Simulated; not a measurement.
# GaAs (F-43m): notebook

Aim: see how the results for GaAs move with the level of theory and the settings. Levels: PBE, PBEsol. Tasks: single point, relaxation of cell and atoms.

Everything below comes from runs of the program. Logs are shortened: lines on timing, memory, paths and dates and some standing lists are left out, and cuts for length are marked.

**The experiment to reproduce.**

From “Evidence of valence band perturbations in GaAsN/GaAs(001): A combined variable-angle spectroscopic ellipsometry and modulated photoreflectance investigation”, 2008, arxiv:0805.2212, for a bulk crystal of GaAs at 300 K: band gap 1.412 ± 0.01 eV (direct).

The results are compared with them further down.

### Step 1. Starting point

The structure is cubic, space group F-43m (No. 216). Conventional cell: a = 5.654 Å, b = 5.654 Å, c = 5.654 Å, α = 90.00°, β = 90.00°, γ = 90.00°. Around As (site symmetry -43m) lie 4 Ga at 2.45 Å. Ga (site symmetry -43m) is surrounded by 4 As at 2.45 Å.

### Step 2. Single point, PBE

File input.yaml:

```yaml
crystal:
  lattice:
    - [0.0, 2.82685, 2.82685]
    - [2.82685, 0.0, 2.82685]
    - [2.82685, 2.82685, 0.0]
  atoms:
    - { symbol: As, position: [0.75, 0.75, 0.75] }
    - { symbol: Ga, position: [0.0, 0.0, 0.0] }
kpoints:
  mp_grid: { grid: [5, 5, 5] }
scf:
  occupations: { method: fermi_dirac, width: 0.04 }
hamiltonian:
  xc: pbe
  pseudopotentials: { kind: all_electron, lapw: { basis_error: 0.002 } }
output:
  forces: true
  stress: true
  eigenvalues: true
```

Potentials or basis: all-electron LAPW, scalar-relativistic.

Started as:

```sh
dft run input.yaml --threads 1 --pin off --max-ram 2560MiB --backend cpu --events-out ev --progress --plain --runs-dir out
```

What it wrote:

```text
Warning: RAYON_NUM_THREADS=1 ignored (pool sized by the plan → 1); use --threads N
LAPW: plane waves up to 8.741 Å⁻¹, error target 2.0e-3 eV per atom; small_component_spin mean_spin; Ga in spheres of 1.235 Å, 21 of its electrons in bands, Dirac shells []; As in spheres of 1.213 Å, 23 of its electrons in bands, Dirac shells [] (how accurate: hamiltonian.pseudopotentials.lapw.basis_error, Limitations)
Engine: dft, x86_64-unknown-linux-gnu
Pseudopotentials: kind: all_electron
Pseudopotential: As, LAPW, valence charge 23, lapw/all_electron/scalar/gaussian/As, Koelling and Harmon's equation, gaussian nucleus
Pseudopotential: Ga, LAPW, valence charge 21, lapw/all_electron/scalar/gaussian/Ga, Koelling and Harmon's equation, gaussian nucleus
Functional definition: PBE
  parameter kappa = 0.804
  parameter beta = 0.06672455060314922
  exchange = pbe_x(kappa = kappa, mu = beta*pi^2/3)
  correlation = pbe_c(beta = beta)
Crystal: 2 atoms, lattice volume = 45.179 Å³
Basis set: ecut = 291.0791628324431 eV, 531 PW (Γ), exchange–correlation at level 2
Bands: 27, of which v1, the nominal top of the filled ones, is band 22 counted from 1 (21 counted from 0)
Symmetry: 24 space group operations
Space group: F-43m (ITA 216), of the structure as read, at distance tolerance 3.6e-5 Å
k-points: 10 of 125 (time reversal used)
Non-local potential: As, projectors of the file, none
Non-local potential: Ga, projectors of the file, none
Initial density: superposition of atomic densities (chi_scale 0.1, normalization cell, long waves kept (reshape's long-wave potential 0.00 eV rms))
Initial wavefunctions: plane waves of lowest kinetic energy (no species holds an atomic orbital)
Functional: x = pbe(κ = 0.804, μ = 0.2195149727645171), c = pbe(β = 0.06672455060314922)
iter 1 solved again at ethr=1.39e-3 eV; its pass at ethr=1.00e-1 eV (dr2=6.12e-1 eV) is discarded
SCF iter   1: F=—  HF=-114424.559317 eV  |F-HF|=—  |Δ(HF+E_count)|=         —  Δρ=3.13e-2  dr2=6.14e-1  ethr=1.39e-3  ⟨swp⟩=2.0  Hψ=1662  notcnv=0
preconditioner: auto → none  [insulator: Δε(μ)=0.701 eV  Ē_g=15.931 eV  σ=0.040 eV  W_gap=1.00  n_scr=14 (ndim 8)  ℏωp=23.4 eV  f_vac=0.115  D(μ)=0.00/eV (n_scr^D=0)  ε∞_Penn≈3.2]
SCF iter   2: F=—  HF=-114424.408858 eV  |F-HF|=—  |Δ(HF+E_count)|=   1.50e-1  Δρ=1.25e-2  dr2=6.78e-2  ethr=1.39e-3  ⟨swp⟩=2.4  Hψ=805  notcnv=0
SCF iter   3: F=—  HF=-114424.395598 eV  |F-HF|=—  |Δ(HF+E_count)|=   1.33e-2  Δρ=5.56e-3  dr2=1.34e-2  ethr=1.54e-4  ⟨swp⟩=2.0  Hψ=800  notcnv=0
iter 4 solved again at ethr=1.11e-6 eV; its pass at ethr=3.03e-5 eV (dr2=4.91e-4 eV) is discarded
SCF iter   4: F=—  HF=-114424.391909 eV  |F-HF|=—  |Δ(HF+E_count)|=         —  Δρ=1.10e-3  dr2=4.90e-4  ethr=1.11e-6  ⟨swp⟩=2.0  Hψ=1338  notcnv=0
the basis was enlarged: its passes take 66.9 KiB over the memory plan, 1 of 1 planned eigensolver slots
SCF iter   5: F=—  HF=-114424.391840 eV  |F-HF|=—  |Δ(HF+E_count)|=   6.89e-5  Δρ=2.25e-4  dr2=1.38e-5  ethr=1.11e-6  ⟨swp⟩=2.9  Hψ=764  notcnv=0
SCF iter   6: F=—  HF=-114424.391861 eV  |F-HF|=—  |Δ(HF+E_count)|=   2.10e-5  Δρ=8.86e-5  dr2=2.63e-6  ethr=3.13e-8  ⟨swp⟩=3.0  Hψ=789  notcnv=0
SCF iter   7: F=-114424.391868 eV  HF=-114424.391867 eV  |F-HF|=2.12e-7  |Δ(HF+E_count)|=   6.37e-6  Δρ=1.49e-5  dr2=8.35e-8  ethr=5.99e-9  ⟨swp⟩=3.0  Hψ=792  notcnv=0
SCF 1 converged in 7 iterations: F = -114424.391868 eV  dr2 = 8.35e-8
SCF converged after 7 iterations
Free energy (F): -114424.391868 eV
Harris-Foulkes:  -114424.391867 eV  (|F-HF|=2.12e-7)
Internal energy: -114424.391841 eV  (E = F + TS)
E sigma→0 (E₀):  -114424.391855 eV
Entropy (-TS):   -0.000026 eV (-0.013 meV/atom)
Fermi energy:    9.652534 eV
--- Per-component energies (eV) ---
  E_band       = -2120.048778
  E_kinetic    = 116839.726645
  E_xc         = -4342.558063
  E_electrostatic = -226921.560423  (all electrons and nuclei)
  E_smearing   = -0.000026  (= −TS)
  E_closure    = 0.000000  (closes the sum)
  E_atoms      = -114416.203472  (free atoms, spherical and without spin; not in F)
  Σ components = -114424.391868   (vs F -114424.391868, Δ=0.00e0)
  Basis errors (estimates in eV, not in F): energy 8.3e-4 per atom: plane waves 7.6e-4 (4.6e-4 summed), levels above the bands 2.7e-95, relativity 1.3e-7, radial functions 7.2e-5, core shells 7.4e-11; eigenvalues (radial functions only) 1.5e-6; not estimated: angular momenta, meshes, grids; target (lapw.basis_error) 2.0e-3; muffin-tin radii Ga 1.235 Å, As 1.213 Å
--- Forces (eV/Å), atoms counted from 1 ---
  atom   1  As    -0.00000000     0.00000000     0.00000000
  atom   2  Ga     0.00000000    -0.00000000    -0.00000000
  max |Σ_I F_I| component: 1.62e-17 eV/Å
--- Stress (GPa, compression-positive) ---
        3.316570      -0.000000      -0.000000
       -0.000000       3.316570       0.000000
       -0.000000       0.000000       3.316570
  P = ⅓ Tr σ = 3.3166 GPa (33.166 kbar)
--- Band table (eV; the first three rows and the last of 10) ---
  k-point 0: bands = ["-175.3289", "-134.2619", "-118.7009", "-118.7009", "-118.7009", "-84.9934", "-84.9934", "-84.9934", "-25.7495", "-25.7495", "-25.7495", "-25.7401", "-25.7401", "-5.4291", "-5.4291", "-5.4291", "-5.3513", "-5.3513", "-3.3547", "9.3726", "9.3726", "9.3726", "9.8884", "13.0993", "13.0993", "13.0993", "16.9668"]
  k-point 1: bands = ["-175.3289", "-134.2619", "-118.7009", "-118.7009", "-118.7009", "-84.9934", "-84.9934", "-84.9934", "-25.7494", "-25.7492", "-25.7492", "-25.7400", "-25.7400", "-5.4599", "-5.4210", "-5.4210", "-5.3514", "-5.3514", "-2.8992", "6.0741", "8.8705", "8.8705", "10.9536", "13.7964", "13.7964", "14.5340", "18.3458"]
  k-point 2: bands = ["-175.3289", "-134.2619", "-118.7009", "-118.7009", "-118.7009", "-84.9934", "-84.9934", "-84.9934", "-25.7493", "-25.7487", "-25.7487", "-25.7398", "-25.7398", "-5.5026", "-5.4110", "-5.4110", "-5.3484", "-5.3484", "-1.8539", "3.2308", "8.3089", "8.3089", "10.4500", "14.0432", "14.0432", "17.1057", "18.6528"]
  k-point 9: bands = ["-175.3289", "-134.2619", "-118.7009", "-118.7009", "-118.7009", "-84.9934", "-84.9934", "-84.9934", "-25.7495", "-25.7487", "-25.7479", "-25.7402", "-25.7394", "-5.5243", "-5.3989", "-5.3885", "-5.3620", "-5.3465", "-1.0707", "2.9991", "5.7849", "6.7147", "13.2521", "13.5736", "14.5111", "17.5478", "18.8470"]
```

It took 3.8 s on 1 thread of Intel Xeon Platinum 8488C (Sapphire Rapids), shared host; peak memory 0.29 GiB.

What came out:

| Property | Result |
| --- | --- |
| Free energy | -114424.3919 eV |
| Pressure | 3.3 GPa |
| Band gap on the k mesh | 0.52 eV, direct |

### Step 3. Single point, PBE, collinear spin, ferromagnetic start (volume scaled by 0.92)

File input.yaml:

```yaml
crystal:
  lattice:
    - [0.0, 2.7493627234, 2.7493627234]
    - [2.7493627234, 0.0, 2.7493627234]
    - [2.7493627234, 2.7493627234, 0.0]
  atoms:
    - { symbol: As, position_ang: [4.1240440851, 4.1240440851, 4.1240440851], spin: 0.5 }
    - { symbol: Ga, position_ang: [0.0, 0.0, 0.0] }
kpoints:
  mp_grid: { grid: [8, 8, 8] }
scf:
  occupations: { method: fermi_dirac, width: 0.1 }
hamiltonian:
  xc: pbe
  pseudopotentials: { kind: all_electron, lapw: { basis_error: 0.0005 } }
magnetization:
  spin_polarized: true
output:
  forces: true
  stress: true
  eigenvalues: true
  xc_energy_on_converged_density: [rpbe, blyp, pbesol]
```

Potentials or basis: all-electron LAPW, scalar-relativistic.

Started as:

```sh
dft run input.yaml --threads 1 --pin off --max-ram 2560MiB --backend cpu --events-out ev --progress --plain --runs-dir out
```

What it wrote:

```text
Warning: RAYON_NUM_THREADS=1 ignored (pool sized by the plan → 1); use --threads N
LAPW: plane waves up to 9.797 Å⁻¹, error target 5.0e-4 eV per atom; small_component_spin mean_spin; Ga in spheres of 1.198 Å, 21 of its electrons in bands, Dirac shells []; As in spheres of 1.183 Å, 23 of its electrons in bands, Dirac shells [] (how accurate: hamiltonian.pseudopotentials.lapw.basis_error, Limitations)
[... 9 set-up lines as earlier in the session ...]
Crystal: 2 atoms, lattice volume = 41.565 Å³
Basis set: ecut = 365.6870428898575 eV, 645 PW (Γ), exchange–correlation at level 2
Bands: 27, of which v1, the nominal top of the filled ones, is band 22 counted from 1 (21 counted from 0)
[... 1 set-up line as earlier in the session ...]
Space group: F-43m (ITA 216), of the structure as read, at distance tolerance 3.5e-5 Å
Magnetic group: BNS 216.74 (UNI 1576), of the structure as read, at distance tolerance 3.5e-5 Å
k-points: 29 of 512 (time reversal used)
[... 2 set-up lines as earlier in the session ...]
Initial density: superposition of atomic densities (chi_scale 0.1, normalization cell)
Starting moments: Σ|m| = 0.5 μB on 1 of 2 sites
[... 2 set-up lines as earlier in the session ...]
Listed functional: x = rpbe, c = pbe(β = 0.06672455060314922)
Listed functional: x = b88, c = lyp
[... 23 lines left out ...]
SCF converged after 14 iterations
Magnetization: 0.0000 μB (22.0000 up, 22.0000 down)
Absolute magnetization: 0.0000 μB (∫|ρ↑−ρ↓|)
Spin contamination: 0.0000 ħ² per cell (⟨S²⟩ above its minimum at these occupations)
Per-site moments (μB) at R_I (Å): [(1.7749267122724177e-7, 1.1828362316196983), (-1.7107853800268913e-7, 1.1981816955827362)]
Free energy (F): -114424.297733 eV
Harris-Foulkes:  -114424.297733 eV  (|F-HF|=7.28e-11)
Internal energy: -114424.297637 eV  (E = F + TS)
E sigma→0 (E₀):  -114424.297685 eV
Entropy (-TS):   -0.000097 eV (-0.048 meV/atom)
Fermi energy:    11.212642 eV
--- Per-component energies (eV) ---
  E_band       = -2071.256841
  E_kinetic    = 116845.213431
  E_xc         = -4343.776210
  E_electrostatic = -226925.734858  (all electrons and nuclei)
  E_smearing   = -0.000097  (= −TS)
  E_closure    = 0.000000  (closes the sum)
  E_atoms      = -114416.203472  (free atoms, spherical and without spin; not in F)
  Σ components = -114424.297733   (vs F -114424.297733, Δ=0.00e0)
  Basis errors (estimates in eV, not in F): energy 2.2e-4 per atom: plane waves 2.0e-4 (1.2e-4 summed), levels above the bands 2.2e-38, relativity 2.1e-8, radial functions 1.7e-5, core shells 4.9e-11; eigenvalues (radial functions only) 3.6e-7; not estimated: angular momenta, meshes, grids; target (lapw.basis_error) 5.0e-4; muffin-tin radii Ga 1.198 Å, As 1.183 Å
--- Forces (eV/Å), atoms counted from 1 ---
  atom   1  As    -0.00000000     0.00000000    -0.00000000
  atom   2  Ga     0.00000000    -0.00000000    -0.00000000
  max |Σ_I F_I| component: 1.16e-17 eV/Å
--- Stress (GPa, compression-positive) ---
       10.881667       0.000000      -0.000000
        0.000000      10.881667       0.000000
       -0.000000       0.000000      10.881667
  P = ⅓ Tr σ = 10.8817 GPa (108.817 kbar)
--- E_xc of listed functionals on the converged density (eV per cell; not total energies) ---
  on the closing iteration's output density plus the core of the run's pseudopotentials (for a meta-GGA, its output tau too, plus the cores' where a run under it adds that), as the run's own E_xc is; on PAW an entry holds the one-centre parts besides; self-consistent for pbe alone
  E_xc = -4355.163096  rpbe
  E_xc = -4364.106393  blyp
  E_xc = -4260.865892  pbesol
--- Band table (eV; the first three rows and the last of 58) ---
  k-point 0 ↑: bands = ["-174.1866", "-133.1007", "-117.5595", "-117.5595", "-117.5595", "-83.8326", "-83.8326", "-83.8326", "-24.6187", "-24.6187", "-24.6187", "-24.6057", "-24.6057", "-4.3067", "-4.3067", "-4.3067", "-4.2054", "-4.2054", "-2.7177", "10.6421", "10.6421", "10.6421", "11.8071", "14.3973", "14.3973", "14.3973", "18.5048"]
  k-point 1 ↑: bands = ["-174.1866", "-133.1007", "-117.5595", "-117.5595", "-117.5595", "-83.8326", "-83.8326", "-83.8326", "-24.6187", "-24.6185", "-24.6185", "-24.6057", "-24.6057", "-4.3282", "-4.3019", "-4.3019", "-4.2057", "-4.2057", "-2.5097", "8.7007", "10.3730", "10.3730", "12.6562", "14.7842", "14.7842", "15.0258", "19.4889"]
  k-point 2 ↑: bands = ["-174.1866", "-133.1007", "-117.5595", "-117.5595", "-117.5595", "-83.8326", "-83.8326", "-83.8326", "-24.6186", "-24.6181", "-24.6181", "-24.6056", "-24.6056", "-4.3718", "-4.2917", "-4.2917", "-4.2051", "-4.2051", "-1.9314", "6.3241", "9.8794", "9.8794", "12.3766", "15.3299", "15.3299", "17.0240", "19.7722"]
  k-point 28 ↓: bands = ["-174.1866", "-133.1007", "-117.5596", "-117.5595", "-117.5595", "-83.8327", "-83.8327", "-83.8326", "-24.6184", "-24.6178", "-24.6161", "-24.6059", "-24.6048", "-4.4424", "-4.2642", "-4.2495", "-4.2194", "-4.2013", "0.2480", "3.6470", "6.6988", "6.8926", "15.4036", "15.6573", "16.3262", "16.7215", "22.4196"]
```

Wall time 37 s (1 thread of Intel Xeon Platinum 8488C (Sapphire Rapids), shared host); peak memory 0.48 GiB.

Results:

| Property | Result |
| --- | --- |
| Free energy | -114424.2977 eV |
| Pressure | 10.9 GPa |
| Band gap on the k mesh | 1.16 eV, direct |
| Net moment | 0.00 μB per cell |
| Absolute moment | 0.00 μB per cell |

Caveat: the starting moments weren't kept. A k mesh can miss the band edges.

### Step 4. Relaxation of cell and atoms, PBEsol, non-collinear spin, ferromagnetic start, spin-orbit coupling (atoms moved at random, drawn with an rms of 0.02 Å)

File input.yaml:

```yaml
crystal:
  lattice:
    - [0.0, 2.82685, 2.82685]
    - [2.82685, 0.0, 2.82685]
    - [2.82685, 2.82685, 0.0]
  atoms:
    - { symbol: As, position: [0.751857, 0.748029, 0.747154], spin: 0.5, spin_axis: [0.0, 0.0, 1.0] }
    - { symbol: Ga, position: [-0.006229, 0.002958, 0.000702] }
kpoints:
  mp_grid: { grid: [6, 6, 6] }
scf:
  occupations: { method: fermi_dirac, width: 0.1 }
hamiltonian:
  xc: pbesol
  pseudopotentials: { kind: all_electron, lapw: { basis_error: 0.002 } }
magnetization:
  noncollinear: true
  spin_orbit: true
output:
  forces: true
  stress: true
relax:
  f_tol: 0.01
  max_steps: 60
  cell: {}
```

Potentials or basis: all-electron LAPW, relativistic spinors.

Started as:

```sh
dft run input.yaml --threads 1 --pin off --max-ram 2560MiB --backend cpu --events-out ev --progress --plain --runs-dir out
```

Wall time 18 min (1 thread of Intel Xeon Platinum 8488C (Sapphire Rapids), shared host); peak memory 1.7 GiB.

Results (log left out):

```
Free energy                            : -114347.0127 eV
Relaxed volume                         : 22.67 Å³/atom
Relaxed cell                           : a = 4.002 Å, b = 4.002 Å, c = 4.002 Å, α = 60.00°, β = 60.00°, γ = 60.00°
Space group after relaxing (to 0.05 Å) : F-43m (No. 216)
Energy gained by relaxing              : 1.9 meV/atom
Ionic steps                            : 4
Pressure after relaxing                : 0.0 GPa
Net moment                             : 0.00 μB per cell
Absolute moment                        : 0.00 μB per cell
```

Step by step:
```tsv
step	energy change (eV)	largest force (eV/Å)	volume (Å³)
1	0.0000	0.2542	45.18
2	-0.0035	0.0437	45.29
3	-0.0038	0.0014	45.34
4	-0.0038	0.0014	45.34
```

Final structure:
```xyz
2
Lattice="0.0001 2.8299 2.8299 2.8302 -0.0001 2.8302 2.8301 2.8301 -0.0001" Properties=species:S:1:pos:R:3 pbc="T T T"
As    4.2436    4.2357    4.2402
Ga   -0.0016   -0.0092   -0.0047
```

Moments on the atoms (μB; x, y, z):
```
As  0.00 0.00 0.00
Ga  0.00 0.00 0.00
```

Caveat: the starting moments weren't kept. Zero-point motion and thermal expansion aren't in these numbers.

### Step 5. Summary

```tsv
task	level	potentials or basis	spin	cell	k mesh	cutoff (eV)	smearing	other functionals evaluated on the density	basis error allowed	gap on the mesh (eV)	pressure (GPa)	moment (μB)
single point	PBE	all-electron LAPW, scalar-relativistic	off	as given	5 × 5 × 5	291	fermi-dirac 0.04 eV	-	0.002 eV/atom	0.52	3.3	-
single point	PBE	all-electron LAPW, scalar-relativistic	collinear, ferromagnetic start	volume scaled by 0.92	8 × 8 × 8	366	fermi-dirac 0.1 eV	RPBE, BLYP, PBEsol	0.0005 eV/atom	1.16	10.9	0.00
relaxation of cell and atoms	PBEsol	all-electron LAPW, relativistic spinors	non-collinear, ferromagnetic start, SOC	relaxed from: atoms moved at random, drawn with an rms of 0.02 Å	6 × 6 × 6	-	fermi-dirac 0.1 eV	-	0.002 eV/atom	-	0.0	0.00
```

Caveats: the starting moments weren't kept (some runs).

Compare energies only between runs with the same functional and basis.

### Step 6. Against experiment

Step 2. A measured gap of GaAs is 1.412 eV (direct; 300 K; “Evidence of valence band perturbations in GaAsN/GaAs(001): A combined variable-angle spectroscopic ellipsometry and modulated photoreflectance investigation”, 2008, arxiv:0805.2212); the calculated 0.52 eV misses it by -0.90 eV. 3 values of this kind are on record (1.412 to 1.51 eV); this one was drawn at random among those near their median, those with a stated uncertainty first. Spin-orbit coupling on As, Ga is left out. The value is that of PBE, without temperature or zero-point motion. Semilocal functionals fall short of measured gaps as a rule.
